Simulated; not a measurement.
**CuSe₂ (Pnnm)**

Computed with DFT r2SCAN, scalar-relativistic, plane waves, PAW.

Cutoff 500 eV; k points 8×6×10 on the computed 6-atom cell (Γ-centred); Gaussian smearing, width 0.10 eV; no spin polarisation.

The structure is relaxed at this level of theory with its symmetry kept. Whether it is the stable form of this composition wasn't checked.

```
Cu Se
1.0
     5.03787    0.00000    0.00000
     0.00000    6.17785    0.00000
     0.00000    0.00000    3.77041
Cu Se
2 4
Direct
  0.00000 0.00000 0.00000
  0.50000 0.50000 0.50000
  0.18513 0.38571 0.00000
  0.81487 0.61429 0.00000
  0.68513 0.11429 0.50000
  0.31487 0.88571 0.50000
```

| Item | Value |
| --- | --- |
| Space group | Pnnm (No. 58) |
| Volume per atom | 132.0 bohr³ |
| Formation energy from the elements' standard states (uncorrected) | -0.136 eV/atom |
| Generalised Kohn–Sham band gap | none (metal) |
| Density of states at the Fermi level | 2.96 states/eV per cell |
| Löwdin character within 0.5 eV of the Fermi level | Se 4p 69 %, Cu 3d 27 % |
| Bader charges (e) | Cu (2 in the cell) 0.53, Se (4 in the cell) -0.27 |

A ferromagnetic start lost its moments in a first run, so spin was left out; other magnetic orders weren't tried.

Cost: 1 run of about 6.6 core-minutes, on Arm Neoverse V1 (shared hosts).